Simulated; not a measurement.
# Al2Ru: properties at the relaxed cell

The task here is to estimate one member of a computed series from the others.

Computed with an electronic-structure code (DFT PBE, scalar-relativistic, plane waves, PAW, unless a step's input says otherwise).

1 further run of the same task is left out (set aside as unsound or not needed).

## The structure to begin with

Symmetry: Fddd, No. 70, orthorhombic system. The conventional cell has a = 4.738 Å, b = 8.053 Å, c = 8.835 Å, α = 90.00°, β = 90.00°, γ = 90.00°. Around Al (site symmetry 2) lie 5 Ru at 2.59 to 2.74 Å and 5 Al at 2.61 to 2.75 Å. Around Ru (site symmetry 222) lie 10 Al at 2.59 to 2.74 Å.

Coordinates:

```cif
data_structure
_symmetry_space_group_name_H-M 'P 1'
_symmetry_Int_Tables_number 1
_cell_length_a 5.9772
_cell_length_b 5.0128
_cell_length_c 4.6716
_cell_angle_alpha 76.133
_cell_angle_beta 54.510
_cell_angle_gamma 49.357
_cell_volume 84.28
loop_
_atom_site_label
_atom_site_type_symbol
_atom_site_fract_x
_atom_site_fract_y
_atom_site_fract_z
_atom_site_occupancy
Al1 Al 0.07901 0.42099 0.07901 1
Al2 Al 0.42099 0.07901 0.42099 1
Al3 Al 0.17099 0.82901 0.17099 1
Al4 Al 0.82901 0.17099 0.82901 1
Ru1 Ru 0.75000 0.75000 0.75000 1
Ru2 Ru 0.50000 0.50000 0.50000 1
```

It goes back to an entry of the Materials Project, which need not be the stable form.

It is the result of an earlier relaxation at this level (volume 14.05 Å³/atom; gap on the mesh: 0.09 eV).

Set-up of the first run:

input.yaml reads:

```yaml
crystal:
  lattice:
    - [0.0, 4.0263163977, 4.4177032843]
    - [2.3690657548, 0.0, 4.4177032843]
    - [2.3690657548, 4.0263163977, 0.0]
  atoms:
    - { symbol: Al, position: [0.0790116648, 0.4209883352, 0.0790116648] }
    - { symbol: Al, position: [0.4209883352, 0.0790116648, 0.4209883352] }
    - { symbol: Al, position: [0.1709883352, 0.8290116648, 0.1709883352] }
    - { symbol: Al, position: [0.8290116648, 0.1709883352, 0.8290116648] }
    - { symbol: Ru, position: [0.75, 0.75, 0.75] }
    - { symbol: Ru, position: [0.5, 0.5, 0.5] }
basis:
  ecutwfc: 420
kpoints:
  mp_grid: { grid: [10, 10, 10] }
hamiltonian:
  xc: pbesol
scf:
  occupations: { method: gaussian, width: 0.01 }
output:
  forces: true
  stress: true
  eigenvalues: true
relax:
  adjacent_minimum: "off"
  f_tol: 0.005
  max_steps: 50
  cell: { stress_tol: 0.05 }
```

Started as:

```console
$ dft run input.yaml --threads 2 --pin off --max-ram 5120MiB --backend cpu --events-out ev --progress --plain --runs-dir out
```

Steps of the session up to this table: Relaxing with PBEsol; Relaxing with PBE+D3(BJ); The cell under LDA; The cell under r2SCAN.

One table of the session follows, with a row left open; its other results are not shown here.

It belongs to the step «Relaxed cells side by side». 

| functional | a (Å) | b (Å) | c (Å) | volume (Å³/atom) | gap on the mesh (eV) |
| --- | --- | --- | --- | --- | --- |
| PBE | 5.977 | 5.013 | 4.672 | 14.05 | 0.09 |
| PBEsol | 5.927 | 4.976 | 4.629 | 13.70 | 0.08 |
| PBE+D3(BJ) | 5.915 | 4.966 | 4.616 | 13.60 | 0.10 |
| LDA | 5.882 | 4.937 | 4.594 | 13.39 | 0.08 |
| r2SCAN | ? | ? | ? | ? | ? |

Estimate the missing values for r2SCAN.

As computed: a (Å): 5.933; b (Å): 4.983; c (Å): 4.632; volume (Å³/atom): 13.74; gap on the mesh (eV): 0.17. In the column «a (Å)» it lies between PBEsol (5.927) and PBE (5.977).

Wall time of the runs with 6 atoms in the input, where recorded: PBE cell relaxation, 47 s; PBEsol cell relaxation, 52 s; LDA cell relaxation, 62 s; PBE+D3(BJ) cell relaxation, 62 s; r2SCAN cell relaxation, 2.1 min. They ran on 2 threads of Arm Neoverse V2. The times give a sense of scale, and aren't a controlled comparison. The hosts were shared, so the times are rough. The program was a development build.
